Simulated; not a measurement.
Single points with r2SCAN, PAW, spin-restricted, at the geometries given.

Question: Rank them by formation energy per atom at these unrelaxed geometries, against the elements' usual phases, most negative first.
A.
K2RuF6 (500 eV, 7×7×7 mesh on the cell that ran, as a rule the primitive one, fermi-dirac 0.1 eV)
```cif
data_structure
_symmetry_space_group_name_H-M 'P-3m1'
_symmetry_Int_Tables_number 164
_cell_length_a 5.7431
_cell_length_b 5.7431
_cell_length_c 4.6139
_cell_angle_alpha 90.000
_cell_angle_beta 90.000
_cell_angle_gamma 120.000
_cell_volume 131.79
loop_
_atom_site_label
_atom_site_type_symbol
_atom_site_symmetry_multiplicity
_atom_site_Wyckoff_symbol
_atom_site_fract_x
_atom_site_fract_y
_atom_site_fract_z
_atom_site_occupancy
F1 F 6 i 0.16260 0.83740 0.22600 1
K1 K 2 d 0.33333 0.66667 0.70880 1
Ru1 Ru 1 a 0.00000 0.00000 0.00000 1
```
B.
ThAs2 (500 eV, 4×5×2 mesh on the cell that ran, as a rule the primitive one, methfessel-paxton 0.0103 eV)
```cif
data_structure
_symmetry_space_group_name_H-M 'P 1'
_symmetry_Int_Tables_number 1
_cell_length_a 4.1465
_cell_length_b 4.0102
_cell_length_c 8.6380
_cell_angle_alpha 91.141
_cell_angle_beta 89.341
_cell_angle_gamma 90.752
_cell_volume 143.58
loop_
_atom_site_label
_atom_site_type_symbol
_atom_site_fract_x
_atom_site_fract_y
_atom_site_fract_z
_atom_site_occupancy
As1 As 0.00451 0.00709 0.99306 1
As2 As 0.49286 0.49110 0.00773 1
As3 As 0.48427 0.00772 0.63764 1
As4 As 0.01999 0.49569 0.35708 1
Th1 Th 0.50828 0.00338 0.28433 1
Th2 Th 0.98746 0.49896 0.72152 1
```
C.
ZnCO3 (500 eV, 7×7×7 mesh on the cell that ran, as a rule the primitive one, cold 0.0868 eV)
```cif
data_structure
_symmetry_space_group_name_H-M 'R-3c:H'
_symmetry_Int_Tables_number 167
_cell_length_a 4.6479
_cell_length_b 4.6479
_cell_length_c 15.0092
_cell_angle_alpha 90.000
_cell_angle_beta 90.000
_cell_angle_gamma 120.000
_cell_volume 280.81
loop_
_atom_site_label
_atom_site_type_symbol
_atom_site_symmetry_multiplicity
_atom_site_Wyckoff_symbol
_atom_site_fract_x
_atom_site_fract_y
_atom_site_fract_z
_atom_site_occupancy
Zn1 Zn 6 b 0.00000 0.00000 0.50000 1
C1 C 6 a 0.33333 0.66667 0.41667 1
O1 O 18 e 0.60973 0.66667 0.41667 1
```

Answer: A (-2.50 eV), C (-1.57 eV), B (-1.18 eV).

Origins: K2RuF6, a known structure type with other elements, at an estimated volume; ThAs2, a known structure type with other elements, at an estimated volume; ZnCO3, a database entry at a rescaled volume. Caveats for one or more cells: many states at the Fermi level without spin polarisation, so a magnetic state may lie lower; the Fermi level lies in a narrow band between gaps, which spin or distortion may split; correlation that this level lacks may open a gap in such a compound; the k mesh is coarse if the cell is a metal.

Timing: 3 timed runs behind this (inputs of 6 to 10 atoms) took 20 s to 3.1 min of wall time each, on one thread (processor not recorded). The program was a development build.
